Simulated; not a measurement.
## Does Al3GaN4 in Pm form from AlN and GaN?

Plane-wave DFT with scalar-relativistic PAW potentials, cutoff 420 eV, Γ-centred meshes chosen by cell and gap, Gaussian smearing with energies taken to zero width. Every cell was relaxed (cell and atoms) in a run of its own, within the symmetry of its start. Functional: LDA.

The ternary relaxed to Pm, 8 atoms in the computed cell, a = 5.002 Å, b = 3.104 Å, c = 5.372 Å, β = 90.0°; sites (symmetry × multiplicity) Al m × 1 + m × 1 + m × 1, Ga m × 1, N m × 1 + m × 1 + m × 1 + m × 1.

Total energies hold large constants for each element; a whole number of eV per atom of each element is taken off below, which cancels in a balanced reaction.

```csv
compound,lowest structure computed,structures tried,V (Å³/atom),gap on mesh (eV),"E (eV per formula unit, common shift removed)"
Al3GaN4,Pm,1,10.43,3.77,-9.6321
AlN,P6_3mc,2,10.21,4.42,-2.8571
GaN,P6_3mc,3,11.05,2.13,-1.0947
```

Q: Balance the reaction and work out its energy at 0 K.

A: The balance is 3 AlN + GaN → Al3GaN4. ΔE = 0.034 eV per formula unit, 4.2 meV/atom, and the volume changes by 0.1 %. This form of the ternary lies above these binaries, so at 0 K it is at best metastable, by at least this much: a few tens of meV per atom are within reach of entropy at synthesis temperatures (k_BT is 86 meV at 1000 K), though mixing entropy favours a disordered solid solution, not this ordered cell. Against the elements it is bound by 1.46 eV/atom, many times the size of this reaction energy: the binaries together are bound more strongly still, and stability is decided by the small difference. A lower form of a binary that wasn't tried would raise the value, and a lower form of the ternary would lower it.

Time and hardware: 6 timed runs behind this took 0.66 to 55 s of wall time each (median 22 s), on 1 to 4 threads of various AMD EPYC and Intel Xeon processors (where recorded). Launch command of the longest: `dft run input.yaml --threads 4 --pin off --max-ram 12288MiB --backend cpu --events-out ev --progress --plain --runs-dir out`. Some hosts were shared with other jobs. The program was a development build.
